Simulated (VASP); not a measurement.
# CdH2O2 (P-3m1) in VASP: single point with PBE

Aim: the single point of CdH2O2 with PBE.

Everything below comes from runs of VASP 6.6.1. Logs are shortened: lines on timing, memory, paths and dates and some standing lists are left out, and cuts for length are marked.

## 1. Starting point

It takes space group P-3m1 (No. 164, trigonal). Conventional cell: a = 3.516 Å, b = 3.516 Å, c = 4.643 Å, α = 90.00°, β = 90.00°, γ = 120.00°. Around Cd (site symmetry -3m) lie 6 O at 2.32 Å. O (site symmetry 3m) has 1 H at 0.97 Å as nearest neighbours. Around H (site symmetry 3m) lie 1 O at 0.97 Å.

The cell comes from a database or a generator and needn't be the stable form of this composition.

## 2. Single point, PBE

run.py

```python
from ase.calculators.vasp import Vasp
from ase.dft.bandgap import bandgap
from ase.io import read

atoms = read('CdH2O2.cif', primitive_cell=True, subtrans_included=False)
calc = Vasp(
    directory='calc',
    xc='pbe',
    pp='PBE',
    setups='recommended',
    prec='Accurate',
    encut=520,
    ediff=1e-07,
    ismear=0,
    sigma=0.1,
    lreal=False,
    lasph=True,
    nelm=60,
    algo='Normal',
    isif=2,
    lwave=False,
    lcharg=False,
    kpts=[9, 9, 6],
    gamma=True,
)
atoms.calc = calc

print('energy (eV):', atoms.get_potential_energy())
print('free energy (eV):', atoms.get_potential_energy(force_consistent=True))
print('forces (eV/A):')
print(atoms.get_forces())
print('stress (eV/A^3, Voigt):', atoms.get_stress())
print('Fermi level (eV):', calc.get_fermi_level())
gap, top, bottom = bandgap(calc)
print('band gap (eV):', gap, 'from (spin, k, band)', top, 'to', bottom)
```

CdH2O2.cif

```cif
data_CdH2O2
_cell_length_a 3.51552596
_cell_length_b 3.51552596
_cell_length_c 4.64297929
_cell_angle_alpha 90.00000000
_cell_angle_beta 90.00000000
_cell_angle_gamma 120.00000000
_space_group_name_H-M_alt 'P-3m1'
_space_group_name_Hall '-P 3 2"'
_space_group_IT_number 164
loop_
_space_group_symop_operation_xyz
'x,y,z'
'-x,-y,-z'
'-y,x-y,z'
'y,-x+y,-z'
'-x+y,-x,z'
'x-y,x,-z'
'y,x,-z'
'-y,-x,z'
'x-y,-y,-z'
'-x+y,y,z'
'-x,-x+y,-z'
'x,x-y,z'
loop_
_atom_site_label
_atom_site_type_symbol
_atom_site_symmetry_multiplicity
_atom_site_Wyckoff_symbol
_atom_site_fract_x
_atom_site_fract_y
_atom_site_fract_z
_atom_site_occupancy
Cd1 Cd 1 a 0.0000000000 0.0000000000 0.0000000000 1
O1 O 2 d 0.3333333333 0.6666666667 0.2406280000 1
H1 H 2 d 0.3333333333 0.6666666667 0.4490392800 1
```

Potentials or basis: VASP PAW PBE potentials, release 64 (Cd, O, H).

Run with:

```
> python run.py
```

What it wrote:

```text
energy (eV): -22.55863431
free energy (eV): -22.55863431
forces (eV/A):
[[-0.          0.          0.        ]
 [ 0.          0.         -0.28419699]
 [-0.         -0.          0.28419699]
 [-0.         -0.          0.36859027]
 [-0.          0.         -0.36859027]]
stress (eV/A^3, Voigt): [-0.02468728 -0.02468728 -0.03054177 -0.         -0.         -0.        ]
Fermi level (eV): 0.45073262
band gap (eV): 1.7539000000000002 from (spin, k, band) (0, np.int64(4), np.int64(12)) to (0, np.int64(0), np.int64(13))
```

OUTCAR:

```text
ENCUT = 520.000000
   EDIFF = 1.00e-07
   GGA = PE
   PREC = Accurate
   ISIF = 2
   ISMEAR = 0
   NELM = 60
   LASPH = .TRUE.
   LREAL = .FALSE.

 ion  position               nearest neighbor table
   1  0.000  0.000  0.000-   2 2.32   3 2.32   2 2.32   3 2.32   3 2.32   2 2.32
   2  0.333  0.667  0.241-   4 0.97   1 2.32   1 2.32   1 2.32
   3  0.667  0.333  0.759-   5 0.97   1 2.32   1 2.32   1 2.32
   4  0.333  0.667  0.449-   2 0.97
   5  0.667  0.333  0.551-   3 0.97

  LATTYP: Found a hexagonal cell.
 ALAT       =     3.5155259600
 C/A-ratio  =     1.3207068708

  Lattice vectors:

 A1 = (   3.5155259600,   0.0000000000,   0.0000000000)
 A2 = (  -1.7577629800,   3.0445347890,   0.0000000000)
 A3 = (   0.0000000000,   0.0000000000,   4.6429792900)

Analysis of symmetry for initial positions (statically):
=====================================================================
 Subroutine PRICEL returns:
 Original cell was already a primitive cell.

 Routine SETGRP: Setting up the symmetry group for a
 hexagonal supercell.

 Subroutine GETGRP returns: Found 12 space group operations
 (whereof 12 operations were pure point group operations)
 out of a pool of 24 trial point group operations.

The static configuration has the point symmetry D_3d.

Analysis of symmetry for dynamics (positions and initial velocities):
=====================================================================
 Subroutine PRICEL returns:
 Original cell was already a primitive cell.

 Routine SETGRP: Setting up the symmetry group for a
 hexagonal supercell.

 Subroutine GETGRP returns: Found 12 space group operations
 (whereof 12 operations were pure point group operations)
 out of a pool of 24 trial point group operations.

The dynamic configuration has the point symmetry D_3d.

 Subroutine INISYM returns: Found 12 space group operations
 (whereof 12 operations are pure point group operations),
 and found     1 'primitive' translations

----------------------------------------------------------------------------------------

                                     Primitive cell

  volume of cell :      49.6945

  direct lattice vectors                    reciprocal lattice vectors
     3.515525960  0.000000000  0.000000000     0.284452458  0.164228703  0.000000000
    -1.757762980  3.044534789  0.000000000     0.000000000  0.328457406  0.000000000
     0.000000000  0.000000000  4.642979290     0.000000000  0.000000000  0.215378949

  length of vectors
     3.515525960  3.515525960  4.642979290     0.328457406  0.328457406  0.215378949

  position of ions in fractional coordinates (direct lattice)
     0.000000000  0.000000000  0.000000000
     0.333333333  0.666666667  0.240628000
     0.666666667  0.333333333  0.759372000
     0.333333333  0.666666667  0.449039280
     0.666666667  0.333333333  0.550960720

  ion indices of the primitive-cell ions
   primitive index   ion index
                 1           1
                 2           2
                 3           3
                 4           4
                 5           5

----------------------------------------------------------------------------------------

 KPOINTS: KPOINTS created by Atomic Simulation Env

Automatic generation of k-mesh.
 Grid dimensions read from file:
 generate k-points for:    9    9    6

 Generating k-lattice:

  Cartesian coordinates                     Fractional coordinates (reciprocal lattice)
     0.031605829  0.018247634  0.000000000     0.111111111  0.000000000  0.000000000
     0.000000000  0.036495267  0.000000000     0.000000000  0.111111111  0.000000000
     0.000000000  0.000000000  0.035896492     0.000000000  0.000000000  0.166666667

  Length of vectors
     0.036495267  0.036495267  0.035896492

  Shift w.r.t. Gamma in fractional coordinates (k-lattice)
     0.000000000  0.000000000  0.000000000

 Subroutine IBZKPT returns following result:
 ===========================================

 Found     62 irreducible k-points:

 Following reciprocal coordinates:
            Coordinates               Weight
  0.000000  0.000000  0.000000      1.000000
  0.111111  0.000000  0.000000      6.000000
  0.222222 -0.000000  0.000000      6.000000
  0.333333  0.000000  0.000000      6.000000
  0.444444 -0.000000  0.000000      6.000000
  0.111111  0.111111  0.000000      6.000000
[... 16 lines left out ...]
  0.222222  0.111111  0.166667     12.000000
 -0.111111  0.333333  0.166667     12.000000
 [... further k-points ...]
   k-points           NKPTS =     62   k-points in BZ     NKDIM =     62   number of bands    NBANDS=     17
   number of dos      NEDOS =    301   number of ions     NIONS =      5
   total plane-waves  NPLWV =  28224
   dimension x,y,z NGX =    28 NGY =   28 NGZ =   36
   dimension x,y,z NGXF=    56 NGYF=   56 NGZF=   72
   ions per type =               1   2   2
   NGX,Y,Z   is equivalent  to a cutoff of  13.24, 13.24, 12.89 a.u.
   NGXF,Y,Z  is equivalent  to a cutoff of  26.48, 26.48, 25.78 a.u.
 SYSTEM =  unknown system
   PREC   = accura    normal or accurate (medium, high low for compatibility)
   ISTART =      0    job   : 0-new  1-cont  2-samecut
   ICHARG =      2    charge: 1-file 2-atom 10-const
   ISPIN  =      1    spin polarized calculation?
   LNONCOLLINEAR =      F non collinear calculations
   LSORBIT =      F    spin-orbit coupling
   LASPH  =      T    aspherical Exc in radial PAW
   ENCUT  =  520.0 eV  38.22 Ry    6.18 a.u.   6.54  6.54  8.63*2*pi/ulx,y,z
   NELM   =     60;   NELMIN=  2; NELMDL= -5     # of ELM steps
   EDIFF  = 0.1E-06   stopping-criterion for ELM
   LREAL  =      F    real-space projection
   EDIFFG = 0.1E-05   stopping-criterion for IOM
   NSW    =      0    number of steps for IOM
   IBRION =     -1    ionic relax: 0-MD 1-quasi-New 2-CG
   NFREE  =      0    steps in history (QN), initial steepest desc. (CG)
   ISIF   =      2    stress and relaxation
   ISYM   =      2    0-nonsym 1-usesym 2-fastsym
   POTIM  = 0.5000    time-step for ionic-motion
   TEBEG  =    0.0;   TEEND  =   0.0 temperature during run
   PSTRESS=    0.0 pullay stress
   NELECT =      26.0000    total number of electrons
   NUPDOWN=      -1.0000    fix difference up-down
   EMIN   =  10.00;   EMAX   =-10.00  energy-range for DOS
   EFERMI =   0.00;   METHOD = LEGACY
   ISMEAR =     0;   SIGMA  =   0.10  broadening in eV -4-tet -1-fermi 0-gaus
   EFERMI_NEDOS =   21; number of points for ismear=-14 and -15
   IALGO  =     38    algorithm
   IMIX   =      4    mixing-type and parameters
     AMIX     =   0.40;   BMIX     =  1.00
     AMIX_MAG =   1.60;   BMIX_MAG =  1.00
  volume/ion in A,a.u.               =       9.94        67.07
  Fermi-wavevector in a.u.,A,eV,Ry     =   1.319157  2.492846 23.676535  1.740176
  Thomas-Fermi vector in A             =   2.449076
   LORBIT       =      0    0 simple, 1 ext, 2 COOP (PROOUT), +10 PAW based schemes
   GGA     = PE    functional components
   LHFCALC =     F    Hartree Fock is set to
   AEXX    =    0.0000 exact exchange contribution
   IVDW    =     0    specifies the selected vdW correction
   LEPSILON=     F    determine dielectric tensor
   LRPA    =     F    only Hartree local field effects (RPA)
 non-spin polarized calculation
 Gauss-broadening in eV      SIGMA  =   0.10
  energy-cutoff  :      520.00
  volume of cell :       49.69
 maximum number of plane-waves:      1385
 NGX is ok and might be reduce to    28
   NGX = 13   NGY = 13   NGZ = 17

 number of electron      25.9999986 magnetization

 Free energy of the ion-electron system (eV)
  ---------------------------------------------------
  ext. energy  EPLUGINS =         0.00000000
  ---------------------------------------------------
  free energy    TOTEN  =       -22.55863431 eV

  energy without entropy =      -22.55863431  energy(sigma->0) =      -22.55863431

 E-fermi :   0.4507     XC(G=0):  -9.9395

 val. band max:       -0.0109299363   @ k =   0.4444  -0.0000   0.0000
 cond. band min:       1.7430427957   @ k =   0.0000   0.0000   0.0000
 fundamental gap:      1.7539727320
 Fermi energy:         0.4507326218

 k-point     1 :       0.0000    0.0000    0.0000
  band No.  band energies     occupation
      1     -18.5739      2.00000
      2     -17.5723      2.00000
      3      -7.6082      2.00000
      4      -6.4052      2.00000
      5      -6.4052      2.00000
      6      -5.6815      2.00000
[... 457 lines left out ...]
      4      -6.4709      2.00000
      5      -6.1580      2.00000
      6      -5.9044      2.00000
[... 9 lines left out ...]
     16       8.7612      0.00000
     17       9.7502      0.00000

 [... further k-points ...]
[... 5 lines left out ...]
  --------------------------------------------------------------------------------------
  -------------------------------------------------------------------------------------
  Total        1.2268206      1.2268206      1.5177562      0.0000000      0.0000000      0.0000000
  in kB       39.5533840     39.5533840     48.9333100      0.0000000      0.0000000      0.0000000
  external PRESSURE =      42.6800260 kB  Pullay stress =       0.0000000 kB

 VOLUME and BASIS-vectors are now :
 -----------------------------------------------------------------------------
  energy-cutoff  :      520.00
  volume of cell :       49.69
      direct lattice vectors                 reciprocal lattice vectors
     3.515525960  0.000000000  0.000000000     0.284452458  0.164228703  0.000000000
    -1.757762980  3.044534789  0.000000000     0.000000000  0.328457406  0.000000000
     0.000000000  0.000000000  4.642979290     0.000000000  0.000000000  0.215378949

 POSITION                                       TOTAL-FORCE (eV/Angst)
 -----------------------------------------------------------------------------------
      0.00000      0.00000      0.00000        -0.000000      0.000000      0.000000
     -0.00000      2.02969      1.11723         0.000000      0.000000     -0.284197
      1.75776      1.01484      3.52575        -0.000000     -0.000000      0.284197
     -0.00000      2.02969      2.08488        -0.000000     -0.000000      0.368590
      1.75776      1.01484      2.55810        -0.000000      0.000000     -0.368590
 -----------------------------------------------------------------------------------
    total drift:                                0.000000     -0.000000      0.000000

  FREE ENERGIE OF THE ION-ELECTRON SYSTEM (eV)
  ---------------------------------------------------
  free  energy   TOTEN  =       -22.5586343139 eV

  energy  without entropy=      -22.5586343139  energy(sigma->0) =      -22.55863431
```

INCAR:

```text
ENCUT = 520.000000
SIGMA = 0.100000
EDIFF = 1.00e-07
ALGO = Normal
GGA = PE
PREC = Accurate
ISIF = 2
ISMEAR = 0
NELM = 60
LASPH = .TRUE.
LCHARG = .FALSE.
LWAVE = .FALSE.
LREAL = .FALSE.
```

Wall time 56 s (1 thread of Intel Xeon Platinum 8259CL at 2.50GHz (Skylake/Cascade Lake), shared host); peak memory 0.21 GiB.

What came out:

```
Free energy            : -22.5586 eV
Pressure               : 4.3 GPa
Largest force          : 0.369 eV/Å
Band gap on the k mesh : 1.75 eV, indirect (least direct gap 2.09 eV)
```

Forces in eV/Å, atoms in the order of the input:
```
Cd   0.000  0.000  0.000
O    0.000  0.000 -0.284
O    0.000  0.000  0.284
H    0.000  0.000  0.369
H    0.000  0.000 -0.369
```

Stress tensor (GPa, compression positive):
```
3.96 0.00 0.00
0.00 3.96 0.00
0.00 0.00 4.89
```

Caveat: an odd mesh through Γ misses points on the zone boundary, where band edges often lie.

## 3. The reference run

An earlier run on the cell as given: functional PBE; potentials or basis VASP PAW PBE potentials, release 64 (Cd, O, H); cutoff 520 eV; k mesh 9 × 9 × 6; occupations fermi-dirac, width 0.05 eV; no spin polarisation.

* Pressure: 4.3 GPa
* Largest force: 0.369 eV/Å
* Band gap on the k mesh: 1.75 eV, indirect (least direct gap 2.09 eV)
